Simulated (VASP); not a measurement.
# LaH3 (Fm-3m) in VASP: a series of runs

One crystal, LaH3, is run at these levels: LDA; tasks: single point.

Everything below comes from runs of VASP 6.6.1. Logs are shortened: lines on timing, memory, paths and dates and some standing lists are left out, and cuts for length are marked.

## 1. The crystal as given

It takes space group Fm-3m (No. 225, cubic). The conventional cell has a = 5.573 Å, b = 5.573 Å, c = 5.573 Å, α = 90.00°, β = 90.00°, γ = 90.00°. Around La (site symmetry m-3m) lie 8 H at 2.41 Å. Around H (site symmetry -43m) lie 4 La at 2.41 Å and 4 H at 2.41 Å. H (site symmetry m-3m) has 8 H at 2.41 Å as nearest neighbours.

The cell comes from a database or a generator and needn't be the stable form of this composition.

## 2. Single point, LDA

Input file INCAR:

```
PREC = Normal
ENCUT = 450
EDIFF = 1E-6
ISMEAR = 0
SIGMA = 0.05
LREAL = F
LASPH = T
NELM = 100
ALGO = Normal
ISIF = 2
LWAVE = F
LCHARG = F
GGA = CA
NBANDS = 15
ADDGRID = F
```

Input file KPOINTS:

```
regular mesh
0
Gamma
  4 4 4
```

Input file POSCAR:

```
LaH3
1.0
    0.0000000000      2.7864794500      2.7864794500
    2.7864794500      0.0000000000      2.7864794500
    2.7864794500      2.7864794500      0.0000000000
La H
1 3
Direct
    0.0000000000      0.0000000000      0.0000000000
    0.2500000000      0.2500000000      0.2500000000
    0.7500000000      0.7500000000      0.7500000000
    0.5000000000      0.5000000000      0.5000000000
```

Potentials or basis: VASP PAW LDA potentials, release 64 (La, H).

Run with:

```sh
$ cat potpaw_LDA.64/La/POTCAR potpaw_LDA.64/H/POTCAR > POTCAR
$ mpirun -np 1 vasp_std > vasp.out
```

OUTCAR:

```text
PREC = Normal
   ENCUT = 450
   EDIFF = 1E-6
   ISMEAR = 0
   LREAL = F
   LASPH = T
   NELM = 100
   ISIF = 2
   GGA = CA

 Found      8 irreducible k-points:

 Following reciprocal coordinates:
            Coordinates               Weight
  0.000000  0.000000  0.000000      1.000000
  0.250000  0.000000  0.000000      8.000000
  0.500000  0.000000  0.000000      4.000000
  0.250000  0.250000  0.000000      6.000000
  0.500000  0.250000  0.000000     24.000000
 -0.250000  0.250000  0.000000     12.000000
   k-points           NKPTS =      8   k-points in BZ     NKDIM =      8   number of bands    NBANDS=     15
   number of dos      NEDOS =    301   number of ions     NIONS =      4
   total plane-waves  NPLWV =   8000
   dimension x,y,z NGX =    20 NGY =   20 NGZ =   20
   dimension x,y,z NGXF=    40 NGYF=   40 NGZF=   40
   ions per type =               1   3
   NGX,Y,Z   is equivalent  to a cutoff of   8.44,  8.44,  8.44 a.u.
   NGXF,Y,Z  is equivalent  to a cutoff of  16.87, 16.87, 16.87 a.u.
 SYSTEM =  unknown system
   PREC   = normal    normal or accurate (medium, high low for compatibility)
   ISTART =      0    job   : 0-new  1-cont  2-samecut
   ICHARG =      2    charge: 1-file 2-atom 10-const
   ISPIN  =      1    spin polarized calculation?
   LNONCOLLINEAR =      F non collinear calculations
   LSORBIT =      F    spin-orbit coupling
   LASPH  =      T    aspherical Exc in radial PAW
   ENCUT  =  450.0 eV  33.07 Ry    5.75 a.u.   6.82  6.82  6.82*2*pi/ulx,y,z
   NELM   =    100;   NELMIN=  2; NELMDL= -5     # of ELM steps
   EDIFF  = 0.1E-05   stopping-criterion for ELM
   LREAL  =      F    real-space projection
   EDIFFG = 0.1E-04   stopping-criterion for IOM
   NSW    =      0    number of steps for IOM
   IBRION =     -1    ionic relax: 0-MD 1-quasi-New 2-CG
   NFREE  =      0    steps in history (QN), initial steepest desc. (CG)
   ISIF   =      2    stress and relaxation
   ISYM   =      2    0-nonsym 1-usesym 2-fastsym
   POTIM  = 0.5000    time-step for ionic-motion
   TEBEG  =    0.0;   TEEND  =   0.0 temperature during run
   PSTRESS=    0.0 pullay stress
   NELECT =      14.0000    total number of electrons
   NUPDOWN=      -1.0000    fix difference up-down
   EMIN   =  10.00;   EMAX   =-10.00  energy-range for DOS
   EFERMI =   0.00;   METHOD = LEGACY
   ISMEAR =     0;   SIGMA  =   0.05  broadening in eV -4-tet -1-fermi 0-gaus
   EFERMI_NEDOS =   21; number of points for ismear=-14 and -15
   IALGO  =     38    algorithm
   IMIX   =      4    mixing-type and parameters
     AMIX     =   0.40;   BMIX     =  1.00
     AMIX_MAG =   1.60;   BMIX_MAG =  1.00
  volume/ion in A,a.u.               =      10.82        73.00
  Fermi-wavevector in a.u.,A,eV,Ry     =   1.123876  2.123817 17.185477  1.263097
  Thomas-Fermi vector in A             =   2.260545
   LORBIT       =      0    0 simple, 1 ext, 2 COOP (PROOUT), +10 PAW based schemes
   GGA     = CA    functional components
   LHFCALC =     F    Hartree Fock is set to
   AEXX    =    0.0000 exact exchange contribution
   IVDW    =     0    specifies the selected vdW correction
   LEPSILON=     F    determine dielectric tensor
   LRPA    =     F    only Hartree local field effects (RPA)
 non-spin polarized calculation
 Gauss-broadening in eV      SIGMA  =   0.05
  energy-cutoff  :      450.00
  volume of cell :       43.27
 maximum number of plane-waves:       960
   NGX = 13   NGY = 13   NGZ = 13

 number of electron      13.9999995 magnetization

 Free energy of the ion-electron system (eV)
  ---------------------------------------------------
  ext. energy  EPLUGINS =         0.00000000
  ---------------------------------------------------
  free energy    TOTEN  =       -18.53398131 eV

  energy without entropy =      -18.53216180  energy(sigma->0) =      -18.53307156

 E-fermi :   7.6223     XC(G=0): -10.2946

 val. band max:        6.2664520795   @ k =   0.2500   0.0000   0.0000
 cond. band min:       7.6629995760   @ k =   0.5000   0.0000   0.0000
 fundamental gap:      1.3965474965
 Fermi energy:         7.6223286008

 k-point     1 :       0.0000    0.0000    0.0000
  band No.  band energies     occupation
      1     -25.6438      2.00000
      2      -8.9260      2.00000
      3      -8.9260      2.00000
      4      -8.9260      2.00000
      5      -0.4539      2.00000
      6       4.6647      2.00000
      7       7.8262      0.00000
      8       7.8262      0.00000
      9       7.8262      0.00000
     10       8.1491      0.00000
     11       8.7037      0.00000
     12       8.7037      0.00000
     13       8.7037      0.00000
     14       9.2859      0.00000
     15       9.2859      0.00000

 k-point     2 :       0.2500    0.0000    0.0000
  band No.  band energies     occupation
      1     -25.5792      2.00000
      2      -9.5707      2.00000
      3      -8.9916      2.00000
      4      -8.9916      2.00000
      5       0.8110      2.00000
      6       3.4978      2.00000
      7       6.2665      2.00000
      8       7.9671      0.00000
      9       7.9671      0.00000
     10       8.6850      0.00000
     11       8.6850      0.00000
     12       9.0190      0.00000
     13       9.2479      0.00000
     14       9.2479      0.00000
     15       9.2932      0.00000

 k-point     3 :       0.5000    0.0000    0.0000
  band No.  band energies     occupation
      1     -25.5132      2.00000
      2     -10.1198      2.00000
      3      -9.0555      2.00000
      4      -9.0555      2.00000
      5       1.5622      2.00000
      6       3.6057      2.00000
      7       5.4724      2.00000
      8       7.6630      0.25000
      9       7.6630      0.25000
     10       8.7791      0.00000
     11       8.7791      0.00000
     12       9.1811      0.00000
     13       9.1811      0.00000
     14       9.1836      0.00000
     15       9.3005      0.00000

 k-point     4 :       0.2500    0.2500    0.0000
  band No.  band energies     occupation
      1     -25.5580      2.00000
      2      -9.5649      2.00000
      3      -9.1108      2.00000
      4      -9.1108      2.00000
      5       1.2345      2.00000
      6       2.9504      2.00000
      7       5.2890      2.00000
      8       8.4365      0.00000
      9       8.4365      0.00000
     10       8.9267      0.00000
     11       8.9466      0.00000
     12       8.9466      0.00000
     13       9.0163      0.00000
     14       9.4233      0.00000
     15       9.8718      0.00000

 k-point     5 :       0.5000    0.2500    0.0000
  band No.  band energies     occupation
      1     -25.4922      2.00000
      2      -9.9192      2.00000
      3      -9.3829      2.00000
      4      -9.1737      2.00000
      5       2.3213      2.00000
      6       2.9156      2.00000
      7       4.0469      2.00000
      8       8.4512      0.00000
      9       8.5784      0.00000
     10       8.8365      0.00000
     11       8.9677      0.00000
     12       9.1298      0.00000
     13       9.1301      0.00000
     14       9.2357      0.00000
     15       9.8249      0.00000

 k-point     6 :      -0.2500    0.2500    0.0000
  band No.  band energies     occupation
      1     -25.5139      2.00000
      2      -9.7987      2.00000
      3      -9.4149      2.00000
      4      -9.0570      2.00000
      5       2.2156      2.00000
      6       3.1786      2.00000
      7       4.1312      2.00000
      8       8.2960      0.00000
      9       8.5529      0.00000
     10       8.6820      0.00000
     11       8.9782      0.00000
     12       9.1224      0.00000
     13       9.1329      0.00000
     14       9.2015      0.00000
     15       9.6230      0.00000

 [... further k-points ...]

------------------------ aborting loop because EDIFF is reached ----------------------------------------

  FORCE on cell =-STRESS in cart. coord.  units (eV):
  Direction    XX          YY          ZZ          XY          YZ          ZX
  --------------------------------------------------------------------------------------
  -------------------------------------------------------------------------------------
  Total       -1.2748166     -1.2748166     -1.2748166     -0.0000000      0.0000000      0.0000000
  in kB      -47.2020394    -47.2020394    -47.2020394     -0.0000000      0.0000000      0.0000000
  external PRESSURE =     -47.2020394 kB  Pullay stress =       0.0000000 kB

 VOLUME and BASIS-vectors are now :
 -----------------------------------------------------------------------------
  energy-cutoff  :      450.00
  volume of cell :       43.27
      direct lattice vectors                 reciprocal lattice vectors
     0.000000000  2.786479450  2.786479450    -0.179437892  0.179437892  0.179437892
     2.786479450  0.000000000  2.786479450     0.179437892 -0.179437892  0.179437892
     2.786479450  2.786479450  0.000000000     0.179437892  0.179437892 -0.179437892

 POSITION                                       TOTAL-FORCE (eV/Angst)
 -----------------------------------------------------------------------------------
      0.00000      0.00000      0.00000        -0.000000     -0.000000      0.000000
      1.39324      1.39324      1.39324         0.000000      0.000000     -0.000000
      4.17972      4.17972      4.17972        -0.000000     -0.000000      0.000000
      2.78648      2.78648      2.78648        -0.000000     -0.000000      0.000000
 -----------------------------------------------------------------------------------
    total drift:                                0.000000     -0.000000      0.000000

  FREE ENERGIE OF THE ION-ELECTRON SYSTEM (eV)
  ---------------------------------------------------
  free  energy   TOTEN  =       -18.5339813092 eV

  energy  without entropy=      -18.5321618038  energy(sigma->0) =      -18.53307156
```

Wall time 5.9 s (1 thread of Intel Xeon Platinum 8488C (Sapphire Rapids), shared host); peak memory 0.12 GiB.

These settings aren't checked as converged: the numbers below hold their error.

What came out:

```
Free energy            : -18.5340 eV
Pressure               : -4.7 GPa
Band gap on the k mesh : none (metal or under the smearing width)
```

Caveat: the k mesh is coarse (spacing up to 0.49 Å⁻¹), so the values aren't converged.

## 3. Single point, LDA

INCAR is that of step 2.

KPOINTS is that of step 2.

Input file POSCAR:

```
LaH3
1.0
    0.0000000000      2.7864794500      2.7864794500
    2.7864794500      0.0000000000      2.7864794500
    2.7864794500      2.7864794500      0.0000000000
La H
1 3
Direct
    0.0010720000     -0.0024160000     -0.0049440000
    0.2532360000      0.2274950000      0.2357170000
    0.7573300000      0.7385030000      0.7643790000
    0.4948670000      0.5128930000      0.4979460000
```

Potentials or basis: VASP PAW LDA potentials, release 64 (La, H).

Run with:

```sh
$ cat potpaw_LDA.64/La/POTCAR potpaw_LDA.64/H/POTCAR > POTCAR
$ mpirun -np 1 vasp_std > vasp.out
```

OUTCAR:

```text
PREC = Normal
   ENCUT = 450
   EDIFF = 1E-6
   ISMEAR = 0
   LREAL = F
   LASPH = T
   NELM = 100
   ISIF = 2
   GGA = CA

 Found     36 irreducible k-points:

 Following reciprocal coordinates:
            Coordinates               Weight
  0.000000  0.000000  0.000000      1.000000
  0.250000  0.000000  0.000000      2.000000
  0.000000  0.250000  0.000000      2.000000
  0.000000  0.000000  0.250000      2.000000
[... 187 lines left out ...]

  FORCE on cell =-STRESS in cart. coord.  units (eV):
  Direction    XX          YY          ZZ          XY          YZ          ZX
  --------------------------------------------------------------------------------------
  -------------------------------------------------------------------------------------
  Total       -1.2142933     -1.2236868     -1.2465120      0.1210486      0.1642547      0.1582129
  in kB      -44.9610725    -45.3088786    -46.1540196      4.4820105      6.0817838      5.8580736
  external PRESSURE =     -45.4746569 kB  Pullay stress =       0.0000000 kB

 VOLUME and BASIS-vectors are now :
 -----------------------------------------------------------------------------
  energy-cutoff  :      450.00
  volume of cell :       43.27
      direct lattice vectors                 reciprocal lattice vectors
     0.000000000  2.786479450  2.786479450    -0.179437892  0.179437892  0.179437892
     2.786479450  0.000000000  2.786479450     0.179437892 -0.179437892  0.179437892
     2.786479450  2.786479450  0.000000000     0.179437892  0.179437892 -0.179437892

 POSITION                                       TOTAL-FORCE (eV/Angst)
 -----------------------------------------------------------------------------------
      5.55245      2.77569      2.78273        -0.150996      0.067059     -0.125575
      1.29073      1.36246      1.33955         0.278787      0.089359      0.169997
      4.18775      4.24021      4.16811        -0.058634     -0.206524      0.012162
      2.81668      2.76645      2.80810        -0.069157      0.050106     -0.056583
 -----------------------------------------------------------------------------------
    total drift:                               -0.000624     -0.000242     -0.000220

  FREE ENERGIE OF THE ION-ELECTRON SYSTEM (eV)
  ---------------------------------------------------
  free  energy   TOTEN  =       -18.5059565415 eV

  energy  without entropy=      -18.5043642608  energy(sigma->0) =      -18.50516040
```

OSZICAR:

```text
N       E                     dE             d eps       ncg     rms          rms(c)
DAV:   1     0.932953640886E+02    0.93295E+02   -0.46307E+03  1104   0.112E+03
DAV:   2    -0.100338769155E+02   -0.10333E+03   -0.91207E+02  1284   0.178E+02
DAV:   3    -0.187506671132E+02   -0.87168E+01   -0.85991E+01  1449   0.803E+01
DAV:   4    -0.192320158931E+02   -0.48135E+00   -0.48051E+00  1827   0.142E+01
DAV:   5    -0.192457089169E+02   -0.13693E-01   -0.13692E-01  1464   0.211E+00    0.542E+00
DAV:   6    -0.186491466080E+02    0.59656E+00   -0.99735E-01  1809   0.550E+00    0.260E+00
DAV:   7    -0.185110286911E+02    0.13812E+00   -0.42159E-01  1575   0.279E+00    0.659E-01
DAV:   8    -0.185061814954E+02    0.48472E-02   -0.32079E-02  1707   0.177E+00    0.228E-01
DAV:   9    -0.185062148158E+02   -0.33320E-04   -0.64918E-03  1835   0.647E-01    0.104E-01
DAV:  10    -0.185059550364E+02    0.25978E-03   -0.13726E-03  1726   0.293E-01    0.744E-03
DAV:  11    -0.185059576473E+02   -0.26110E-05   -0.29393E-05  1600   0.338E-02    0.511E-03
DAV:  12    -0.185059565115E+02    0.11358E-05   -0.71310E-06  1838   0.248E-02    0.132E-03
DAV:  13    -0.185059565415E+02   -0.30020E-07   -0.14785E-07   631   0.381E-03
   1 F= -.18505957E+02 E0= -.18505160E+02  d E =-.159228E-02
```

stdout:

```text
POSCAR found type information on POSCAR LaH
 POSCAR found :  2 types and       4 ions
 scaLAPACK will be used
 LDA part: xc-table for (Slater(with rela. corr.)+CA(PZ))
 , standard interpolation
 POSCAR, INCAR and KPOINTS ok, starting setup
 FFT: planning ... GRIDC
 FFT: planning ... GRID_SOFT
 FFT: planning ... GRID
 WAVECAR not read
 entering main loop
```

It took 12 s on 1 thread of Intel Xeon Platinum 8488C (Sapphire Rapids), shared host; peak memory 0.13 GiB.

The run converged, but some of its settings lie outside the range that counts as converged, so its numbers aren't taken as properties of the crystal.

What came out:

```
Free energy            : -18.5060 eV
Pressure               : -4.5 GPa
Largest force          : 0.339 eV/Å
Band gap on the k mesh : none (metal or under the smearing width)
```

Caveat: the k mesh is coarse (spacing up to 0.49 Å⁻¹), so the values aren't converged.

## 4. Single point, LDA

INCAR, as its differences from that of step 3:

```diff
@@ -1,2 +1,2 @@
-PREC = Normal
+PREC = Accurate
 ENCUT = 450
@@ -5,3 +5,3 @@
 SIGMA = 0.05
-LREAL = F
+LREAL = Auto
 LASPH = T
```

KPOINTS is that of step 3.

Input file POSCAR:

```
LaH3
1.0
    0.0000000000      2.7864794500      2.7864794500
    2.7864794500      0.0000000000      2.7864794500
    2.7864794500      2.7864794500      0.0000000000
La H
1 3
Direct
    0.0000000000      0.0000000000      0.0000000000
    0.2500000000      0.2500000000      0.2500000000
    0.7500000000      0.7500000000      0.7500000000
    0.5000000000      0.5000000000      0.5000000000
```

Run with:

```sh
$ cat potpaw_LDA.64/La/POTCAR potpaw_LDA.64/H/POTCAR > POTCAR
$ mpirun -np 1 vasp_std > vasp.out
```

Wall time 12 s (1 thread of Intel Xeon Platinum 8488C (Sapphire Rapids), shared host); peak memory 0.15 GiB.

The run converged, but some of its settings lie outside the range that counts as converged, so its numbers aren't taken as properties of the crystal.

Results:

* Free energy: -18.5337 eV
* Pressure: -4.7 GPa
* Band gap on the k mesh: none (metal or under the smearing width)

Caveat: the k mesh is coarse (spacing up to 0.49 Å⁻¹), so the values aren't converged.

## 5. The reference run

An earlier run on the cell as given: functional PBE; potentials or basis VASP PAW PBE potentials, release 64 (La, H); cutoff 520 eV; k mesh 8 × 8 × 8; occupations fermi-dirac, width 0.05 eV; no spin polarisation.

- Pressure: -0.4 GPa
- Band gap on the k mesh: none (metal or under the smearing width)
